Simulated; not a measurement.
# Debugging a calculation of Al2Ru

The input below was meant for crystalline Al2Ru, with r2SCAN, plane waves and PAW.

```yaml
crystal:
  lattice:
    - [0.0, 3.9898374997, 4.3915250777]
    - [2.3524746913, 0.0, 4.3915250777]
    - [2.3524746913, 3.9898374997, 0.0]
  atoms:
    - { symbol: Al, position: [0.07906103, 0.42093897, 0.07906103] }
    - { symbol: Al, position: [0.42093897, 0.07906103, 0.42093897] }
    - { symbol: Al, position: [0.17093897, 0.82906103, 0.17093897] }
    - { symbol: Al, position: [0.82906103, 0.17093897, 0.82906103] }
    - { symbol: Ru, position: [0.75, 0.75, 0.75] }
    - { symbol: Ru, position: [0.5, 0.5, 0.5], spin: 2.0 }
basis:
  ecutwfc: 500
kpoints:
  mp_grid: { grid: [10, 10, 10] }
hamiltonian:
  xc: r2scan
scf:
  occupations: { method: gaussian, width: 0.01 }
output:
  forces: true
  stress: true
  eigenvalues: true
  populations: true
magnetization:
  spin_polarized: false
```

Command:

```bash
dft run input.yaml --threads 1 --pin off --max-ram 2560MiB --backend cpu --events-out ev --progress --plain --runs-dir out
```

Output, shortened:

```text
Error: inconsistent input (magnetization.spin_polarized): false but per-atom `spin:`, `per_species`, `initial_magnetization`, `magnetic_field`, or `spin_locking` is set
```

**Question.** Why did this happen?

**Answer.** The fault is starting moments without spin polarisation. Moments need two spin channels. The cure is the moments removed, as this run is meant to be without spin (a magnetic crystal would need spin polarisation switched on instead).

Fix:

```diff
 crystal:
   atoms:
-    - { symbol: Ru, position: [0.5, 0.5, 0.5], spin: 2.0 }
+    - { symbol: Ru, position: [0.5, 0.5, 0.5] }
-magnetization:
-  spin_polarized: false
```

With the mended input the run converges and gives a pressure of 0.04 GPa, a largest force of 0.002 eV/Å, a gap on the mesh of 0.17 eV.

The mended run took 81 s on 1 thread of Oxide Virtual Turin-like Processor (Zen 5) (shared host), peak memory 0.94 GiB.